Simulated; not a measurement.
CaZn:

```
Zn Ca
1.0
     0.00000    3.08872    3.08872
     3.08872    0.00000    3.08872
     3.08872    3.08872    0.00000
Zn Ca
1 1
Direct
  0.50000 0.50000 0.50000
  0.00000 0.00000 0.00000
```

The cell comes from a database or a generator and needn't be the stable form of this composition.

| Item | Value |
| --- | --- |
| Program | unnamed code |
| Task | single point |
| Functional | PBE |
| Potentials or basis | built-in PAW |
| Cutoff | 420 eV (not typed: the program's choice for these potentials) |
| k mesh | 8 × 8 × 8 |
| Occupations | fermi-dirac, width 0.05 eV |
| Spin | no spin polarisation |

On this cell: pressure -0.2 GPa; largest force zero by symmetry; band gap on the k mesh none (metal or under the smearing width).

The same run follows on a disturbed copy (atoms moved at random, drawn with an rms of 0.05 Å):

```
CELL_PARAMETERS angstrom
0.00000 3.08872 3.08872
3.08872 0.00000 3.08872
3.08872 3.08872 0.00000
ATOMIC_POSITIONS crystal
Zn 0.49681 0.50756 0.50286
Ca 0.00081 0.99072 0.00440
```

Question: What does the disturbed cell give?

Answer: The energy (extrapolated to zero smearing) moves by +2.3 meV/atom; pressure -0.2 GPa; largest force 0.145 eV/Å; band gap on the k mesh none (metal or under the smearing width).

Forces on the atoms (eV/Å):
```
Zn  -0.107  0.038 -0.090
Ca   0.107 -0.038  0.090
```

Time and hardware: of two timed runs behind this (PBE single point; inputs of 2 atoms), the shorter took 0.55 s of wall time and the longer 4.5 s, on 2 threads of Intel Xeon 6975P-C (Granite Rapids). Launch command: `dft run input.yaml --threads 2 --pin off --max-ram 5120MiB --backend cpu --events-out ev --progress --plain --runs-dir out`. The hosts were shared with other jobs. The program was a development build.
